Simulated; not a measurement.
# SrO2: do energies and stresses tell the same story?

Method: DFT r2SCAN, scalar-relativistic, plane waves, PAW.

Plane waves to 500 eV, a k mesh through Γ of 10×10×10 on the computed 3-atom cell and Gaussian smearing (0.02 eV); no spin polarisation.

Relaxed cell: I4/mmm, a = 3.538 Å, b = 3.538 Å, c = 6.672 Å, α = 90.00°, β = 90.00°, γ = 90.00°, 3 atoms in the primitive cell. Whether it is the stable form of this composition wasn't checked.

Energies at zero smearing and pressures from the stress tensor, at volumes with shape and atoms relaxed:
| V (Å³/atom) | E − E(first) (meV/atom) | P (GPa) |
| --- | --- | --- |
| 13.088 | 0.00 | 6.19 |
| 13.506 | -11.61 | 2.81 |
| 13.923 | -15.17 | 0.00 |
| 14.341 | -12.08 | -2.31 |
| 14.759 | -3.57 | -4.16 |

Check P = −dE/dV between neighbouring volumes, and get the bulk modulus from the pressures alone.

With 1 eV/Å³ = 160.2 GPa:
```
middle V (Å³/atom)  −ΔE/ΔV (GPa) mean P (GPa)
            13.297         4.453         4.500
            13.714         1.367         1.405
            14.132        -1.188        -1.156
            14.550        -3.263        -3.234
```

The two differ by 0.05 GPa at most. The mean of two end pressures misses the average over a step by about ΔV² P″/12, up to 0.05 GPa here; with that taken off 0.01 GPa remains. Around V = 13.923 Å³/atom, the two neighbours give B = −V ΔP/ΔV = 13.923 × 5.12 / 0.835 = 85.4 GPa, against B0 = 84.4 GPa from the Birch–Murnaghan fit of the energies.

Wall time of the runs with 3 atoms in the input, where recorded: r2SCAN fixed-volume relaxation (4 runs), 39 to 41 s each; r2SCAN single point, 40 s; r2SCAN cell relaxation, 49 s. They ran on one thread (processor not recorded). Launch command: `dft run input.yaml --threads 1 --pin off --max-ram 2560MiB --backend cpu --events-out ev --progress --plain --runs-dir out`. The times give a sense of scale, and aren't a controlled comparison. The program was a development build.
